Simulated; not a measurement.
## ZrIn under changes of volume

One of the cells (23.232 Å³/atom); the others are scaled copies at fixed shape and fractional positions:

```
In Zr
1.0
     1.61830    0.93433    5.12158
    -1.61830    0.93433    5.12158
     0.00000   -1.86865    5.12158
In Zr
1 1
Direct
  0.00000 0.00000 0.00000
  0.50000 0.50000 0.50000
```

The cell comes from a database or a generator and needn't be the stable form of this composition.

```yaml
Program: an electronic-structure code
Functional: PBE
Potentials_or_basis: built-in PAW
Cutoff: "420 eV (not typed: the program's choice for these potentials)"
k_mesh: 10 × 10 × 10
Occupations: fermi-dirac, width 0.05 eV
Spin: no spin polarisation
```

| volume (Å³/atom) | energy over the lowest point (meV/atom) | pressure (GPa) |
| --- | --- | --- |
| 21.838 | 20.31 | 5.5 |
| 22.303 | 7.75 | 3.3 |
| 22.767 | 1.18 | 1.3 |
| 23.232 | 0.00 | -0.4 |
| 23.696 | 3.66 | -2.0 |
| 24.161 | ? | ? |
| 24.626 | 23.60 | -4.7 |

Q: What does the run at 24.161 Å³/atom give?

A: Energy over the lowest point 11.67 meV/atom; pressure -3.4 GPa.

Worked out: A Birch-Murnaghan fit of order 3 (a polynomial in V^(-2/3)) to the other rows has its minimum at 23.11 Å³/atom with B0 = V·E''(V) = 85 GPa and B' = 4.3 at fixed shape and positions, which overstates the stiffness. It gives 11.67 meV/atom at 24.161 Å³/atom, against the run's 11.67, and -dE/dV = -3.5 GPa, against -3.4.

Energies are extrapolated to zero smearing.

Time and hardware: 7 timed runs behind this (PBE single point; inputs of 2 atoms) took 6 to 13 s of wall time each (median 6.6 s), on 2 threads of AMD EPYC (Zen 3). Launch command: `dft run input.yaml --threads 2 --pin off --max-ram 5120MiB --backend cpu --events-out ev --progress --plain --runs-dir out`. The hosts were shared, so the times are rough. The program was a development build.
